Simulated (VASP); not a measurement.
The system is BPO4.

```xyz
18
Lattice="4.4610 0.0000 0.0000 -2.2305 3.8633 0.0000 0.0000 0.0000 9.9120" Properties=species:S:1:pos:R:3 pbc="T T T"
B     2.0770    0.0000    3.3040
B    -1.0385    1.7987    6.6080
B     1.1920    2.0646    0.0000
P     2.0736    0.0000    8.2600
P     1.1937    2.0676    4.9560
P    -1.0368    1.7958    1.6520
O     2.9474    0.5236    7.1257
O     0.3536    1.5662    1.0885
O     0.6973    3.3864    4.3925
O     1.2102    1.0490    3.8217
O    -1.0203    2.8144    2.7863
O     2.5338    2.2908    0.5177
O     0.3033    1.5726    6.0903
O     0.7170    3.3397    9.3943
O     2.5841    2.2971    5.5195
O     1.1796    1.0893    8.8235
O     2.9278    0.4769    2.2155
O    -1.0509    2.7740    7.6965
```

Measurements of this composition are mostly on another form, of space group No. 82.

Base run:

| Item | Value |
| --- | --- |
| Program | VASP 6.6.1 |
| Functional | r2SCAN |
| Potentials or basis | VASP PAW PBE potentials, release 64 (B, P, O) |
| Cutoff | 520 eV |
| k mesh | 5 × 5 × 2 |
| Occupations | fermi-dirac, width 0.02 eV |
| Spin | no spin polarisation |

Its results: band gap on the k mesh 8.20 eV, indirect (least direct gap 8.31 eV); pressure 1.9 GPa; largest force 0.090 eV/Å.

Task: The run is repeated on the same cell with these changes: functional from r2SCAN to PBE. What comes out?

Result: Band gap on the k mesh 7.47 eV, indirect (least direct gap 7.58 eV); pressure 9.1 GPa; largest force 0.555 eV/Å.

r2SCAN gives the wider gap, since meta-GGAs in the generalised Kohn-Sham scheme recover part of the derivative discontinuity.

Caveats: an odd mesh through Γ misses points on the zone boundary, where band edges often lie; the PAW data sets were made with another functional, which shifts forces and pressure a little (some runs).

Timing: of two timed runs behind this (inputs of 18 atoms), the shorter needed 2.6 min of wall time and the longer 7.3 min, on one MPI rank of Intel Xeon Platinum 8488C (Sapphire Rapids). Launch command: `mpirun -np 1 vasp_std > vasp.out`. The hosts were shared with other jobs.
